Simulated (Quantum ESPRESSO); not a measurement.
Mo2C:

```
Mo C
1.0
     3.05605    0.00000    0.00000
    -1.52802    2.64662    0.00000
     0.00000    0.00000    4.63896
Mo C
2 1
Direct
  0.66667 0.33333 0.75023
  0.33333 0.66667 0.24977
  0.00000 0.00000 0.50000
```

The cell comes from a database or a generator and needn't be the stable form of this composition.

| Quantity | Value |
| --- | --- |
| Program | Quantum ESPRESSO 7.5 |
| Task | single point |
| Functional | PBEsol |
| Potentials or basis | GBRV 1.5 PBEsol |
| Cutoff | 612 eV |
| Density cutoff | 4898 eV |
| k mesh | 10 × 10 × 6 |
| Occupations | fermi-dirac, width 0.05 eV |
| Spin | no spin polarisation |

On this cell: pressure -6.6 GPa; largest force 0.136 eV/Å; band gap on the k mesh none (metal or under the smearing width).

The same run follows on a disturbed copy (atoms moved at random, drawn with an rms of 0.05 Å):

```
Mo C
1.0
     3.05605    0.00000    0.00000
    -1.52802    2.64662    0.00000
     0.00000    0.00000    4.63896
Mo C
2 1
Direct
  0.66399 0.32570 0.75906
  0.33366 0.67430 0.24606
  0.01016 0.01320 0.50049
```

**Question.** What does the disturbed cell give?

**Answer.** The energy (extrapolated to zero smearing) moves by +15.2 meV/atom; pressure -8.6 GPa; largest force 1.078 eV/Å; band gap on the k mesh none (metal or under the smearing width).

Forces in eV/Å, atoms in the order of the input:
```
Mo   0.030  0.426 -0.990
Mo   0.172  0.020  0.868
C   -0.202 -0.446  0.122
```

Stress tensor (GPa, compression positive):
```
-9.19 -0.16 -0.41
-0.16 -9.86  1.11
-0.41  1.11 -6.78
```

Of two timed runs behind this (PBEsol single point; inputs of 3 atoms), the shorter needed 13 s of wall time and the longer 32 s, on 2 MPI ranks of Intel Xeon 6975P-C (Granite Rapids). Launch command of the longer: `OMP_NUM_THREADS=1 mpirun -n 2 pw.x -nk 2 -in pw.in > pw.out`. The hosts were shared with other jobs.
